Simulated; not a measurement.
YZn: what relativity and spin–orbit coupling change

```
Y Zn
1.0
     3.56237    0.00000    0.00000
     0.00000    3.56237    0.00000
     0.00000    0.00000    3.56237
Y Zn
1 1
Cartesian
  0.0000 0.0000 0.0000
  1.7812 1.7812 1.7812
```

Atom numbers follow the list: Y1, Zn2.

The cell is the one relaxed in the Materials Project (mp-2516), not relaxed further here; entries there can be hypothetical.

Spin polarisation is left out, and whether a magnetic state lies lower isn't shown here.

One fixed cell is solved with PBEsol by LAPW (all electrons) under different relativistic treatments. Pressure is positive in compression.

Settings: a Γ-centred 10×10×10 k mesh, Fermi–Dirac smearing of 0.05 eV, basis error target 0.5 meV/atom, no spin polarisation.

```tsv
setting	P (GPa)
scalar-relativistic	-2.16
non-relativistic	?
with spin–orbit coupling	-2.17
scalar-relativistic, point nuclei	-2.16
scalar-relativistic, inner shells corrected to Dirac	-2.16
```

(1) Give the missing entry: row "non-relativistic", column "P (GPa)".

## Answers

(1) -1.32.

Timing: 5 timed runs behind this (inputs of 2 atoms) took 11 s to 2.1 min of wall time each (median 13 s), on one thread of Arm Neoverse N1 (where recorded). Some hosts were shared, and the program was a development build.
